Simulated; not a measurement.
Nuclear-site quantities of ScPd3 as the cell is scaled

```
Sc Pd
1.0
     3.96900    0.00000    0.00000
     0.00000    3.96900    0.00000
     0.00000    0.00000    3.96900
Sc Pd
1 3
Direct
  0.00000 0.00000 0.00000
  0.00000 0.50000 0.50000
  0.50000 0.00000 0.50000
  0.50000 0.50000 0.00000
```

Atoms are numbered in the order listed.

The cell comes from COD entry 1523568, which wasn't checked; take it as a given geometry.

Spin polarisation is left out, and whether a magnetic state lies lower isn't shown here.

Computed with DFT, PBEsol, all-electron PAW with datasets made for the crystal, scalar-relativistic.

Numerical set-up: a Γ-centred 8×8×8 k mesh, Fermi–Dirac smearing of 0.05 eV, cutoff 260 eV (chosen by the program for this cell), no spin polarisation.

The contact density is the mean electron density over the nuclear volume; its changes follow the s electrons' response to bonding and compression. Changes below are taken from the unscaled cell, where it is 48477.9 e/Å³ at Sc1, 864361 e/Å³ at Pd2.

The datasets are made afresh for each cell, so very small changes are uncertain.

Problem. Does compression raise or lower the contact density at Sc1?

Solution. It raises it, by 0.93 e/Å³ over the whole range.

Problem. Tabulate the changes with volume.

Solution. 
```json
{"V/V(cell)": "0.9400", "P (GPa)": "7.7", "Δρ(0) Sc1 (e/Å³)": "0.58", "Δρ(0) Pd2 (e/Å³)": "6.16"}
{"V/V(cell)": "0.9800", "P (GPa)": "0.0", "Δρ(0) Sc1 (e/Å³)": "0.19", "Δρ(0) Pd2 (e/Å³)": "1.98"}
{"V/V(cell)": "1.0000", "P (GPa)": "-3.3", "Δρ(0) Sc1 (e/Å³)": "0.00", "Δρ(0) Pd2 (e/Å³)": "0.00"}
{"V/V(cell)": "1.0100", "P (GPa)": "-4.8", "Δρ(0) Sc1 (e/Å³)": "-0.09", "Δρ(0) Pd2 (e/Å³)": "-0.97"}
{"V/V(cell)": "1.0400", "P (GPa)": "-8.7", "Δρ(0) Sc1 (e/Å³)": "-0.35", "Δρ(0) Pd2 (e/Å³)": "-3.78"}
```

Time and hardware: 5 timed runs behind this (inputs of 4 atoms) took 11 to 21 s of wall time each (median 12 s), on one thread of Intel Xeon 6975P-C (Granite Rapids). Launch command: `dft run input.yaml --threads 1 --pin off --max-ram 4096MiB --backend cpu --events-out ev --progress --plain --runs-dir out`. The hosts were shared, so the times are rough. The program was a development build.
